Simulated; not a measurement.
PIr2:

```
Ir P
1.0
     0.00000    2.76750    2.76750
     2.76750    0.00000    2.76750
     2.76750    2.76750    0.00000
Ir P
2 1
Direct
  0.75000 0.75000 0.75000
  0.25000 0.25000 0.25000
  0.00000 0.00000 0.00000
```

Base run:

| Quantity | Value |
| --- | --- |
| Program | unnamed code |
| Functional | LDA |
| Potentials or basis | built-in PAW |
| Cutoff | 420 eV |
| Density cutoff | 1680 eV |
| k mesh | 6 × 6 × 6 |
| Occupations | fermi-dirac, width 0.05 eV |
| Spin | spin-orbit coupling, no magnetisation |

Its results: band gap on the k mesh none (metal or under the smearing width); pressure -4.6 GPa.

Q: The run is repeated on the same cell with these changes: functional from LDA to PBEsol. What comes out?

A: Band gap on the k mesh none (metal or under the smearing width); pressure -0.1 GPa.

PBEsol binds less tightly than LDA, so the same cell stands under more pressure.

Caveats: the PAW data sets come from PBE, with cores solved anew for the run's functional, which leaves a small shift of forces and pressure.

Not every run made on this cell is shown here.

Wall time of the runs with 3 atoms in the input: LDA band structure with spin-orbit coupling, 33 s; PBEsol band structure with spin-orbit coupling, 34 s. They ran on 2 threads of Arm Neoverse V1. The times give a sense of scale, and aren't a controlled comparison. The hosts were shared, and the program was a development build.
